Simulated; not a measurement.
**Straining YAu**

Method: DFT PBEsol, scalar-relativistic, plane waves, PAW. Run with 420 eV cutoff, 12×12×12 k-mesh, Gaussian smearing of 0.10 eV, no spin polarisation.

Starting point, cell and atoms relaxed:

```
Y Au
1.0
     3.54970    0.00000    0.00000
     0.00000    3.54970    0.00000
     0.00000    0.00000    3.54970
Y Au
1 1
Cartesian
  1.7748 1.7748 1.7748
  0.0000 0.0000 0.0000
```

Deformation: biaxial strain in the a-b plane, with the length and tilt of c and the atoms relaxed, all within the symmetry that the strain leaves. Energies are extrapolated to zero smearing.

Spin–orbit coupling is left out, which can shift energies with elements as heavy as these.

```csv
strain (%),ΔE (meV/atom),a (Å),b (Å),c (Å)
-3.0,19.7,3.443,3.443,3.681
-2.0,9.7,3.479,3.479,3.623
-1.0,2.5,3.514,3.514,3.582
+0.0,0.0,3.550,3.550,3.550
+1.0,2.4,3.585,3.585,3.519
+2.0,9.2,3.621,3.621,3.486
+3.0,19.5,3.656,3.656,3.451
```

Task: Does one stiffness describe the whole range?

Result: No: the innermost pair of points gives (1/V) d²E/dε² = 352 GPa and a cubic fit over all points 310 GPa, so terms beyond the third order count over this range.

Task: How does the free axis c answer a small strain?

Result: Between the innermost points its strain is -0.89 times the applied one.

Wall time of the runs with 2 atoms in the input, where recorded: PBEsol single point, 3.2 s; PBEsol cell relaxation (6 runs), 30 to 38 s each. They ran on one thread (processor not recorded). This isn't a like-for-like benchmark. The program was a development build.
